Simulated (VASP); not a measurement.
## RbPbCl3: single point with LDA

Crystal: RbPbCl3.

```xyz
5
Lattice="5.6261 0.0000 0.0000 0.0000 5.6261 0.0000 0.0000 0.0000 5.6261" Properties=species:S:1:pos:R:3 pbc="T T T"
Rb    2.8130    2.8130    2.8130
Pb    0.0000    0.0000    0.0000
Cl    2.8130    0.0000    0.0000
Cl    0.0000    2.8130    0.0000
Cl    0.0000    0.0000    2.8130
```

The cell comes from a database or a generator and needn't be the stable form of this composition.

```yaml
Program: VASP 6.6.1
Task: single point
Functional: LDA
Potentials_or_basis: VASP PAW LDA potentials, release 64 (Rb_sv, Pb_d, Cl)
Cutoff: 520 eV
k_mesh: 3 × 3 × 3
Occupations: gaussian, width 0.01 eV
Spin: no spin polarisation
```

* Pressure: -1.8 GPa
* Band gap on the k mesh: 3.83 eV, indirect (least direct gap 4.15 eV)

Levels at points of the mesh, in eV from the valence-band top:
```
           k point  band 19  band 20  band 21  band 22  band 23  band 24  band 25  band 26
(0.00, 0.00, 0.00)    -1.24    -1.20    -1.20    -1.20     3.83     5.86     5.86     6.76
```

Wall time 30 s on 1 thread of Intel(R) Xeon(R) 6975P-C (Granite Rapids) (shared host), peak memory 0.21 GiB.

Caveat: spin-orbit coupling is left out, which as a rule narrows the gap of such compounds by several tenths of an eV; an odd mesh through Γ misses points on the zone boundary, where band edges often lie.
